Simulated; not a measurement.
## Property card for LiIn

These are results of an electronic-structure code, DFT PBE, scalar-relativistic, plane waves, PAW, not measurements.

Cutoff 420 eV; k points 12×12×12 on the computed 4-atom cell (Γ-centred); Gaussian smearing, width 0.10 eV; no spin polarisation.

The structure is relaxed at this level of theory with its symmetry kept. Whether it is the stable form of this composition wasn't checked.

Space group Fd-3m:1 (No. 227). a = 6.899 Å, b = 6.899 Å, c = 6.899 Å, α = 90.00°, β = 90.00°, γ = 90.00°
| atom | site | symmetry | x | y | z |
| --- | --- | --- | --- | --- | --- |
| Li | 8b | -43m | 0.0000 | 0.0000 | 0.5000 |
| In | 8a | -43m | 0.5000 | 0.0000 | 0.5000 |

```
Space group                                                       : Fd-3m (No. 227)
Volume per atom                                                   : 20.52 Å³
Formation energy from the elements' standard states (uncorrected) : -0.272 eV/atom
Kohn–Sham band gap                                                : none (metal)
Density of states at the Fermi level                              : 0.75 states/eV per cell
Löwdin character within 0.5 eV of the Fermi level                 : In 5p 42 %, In 5s 30 %, Li 2s 19 %, unprojected 9 %
Bader charges (e)                                                 : Li (2 in the cell) 0.85, In (2 in the cell) -0.85
```

Time and hardware: 3 timed runs behind this took 3.3 to 63 s of wall time each, on one thread (processor not recorded). Among them: PBE single point, 63 s. Launch command of the longest: `dft run input.yaml --threads 1 --pin off --max-ram 2560MiB --backend cpu --events-out ev --progress --plain --runs-dir out`. The program was a development build.
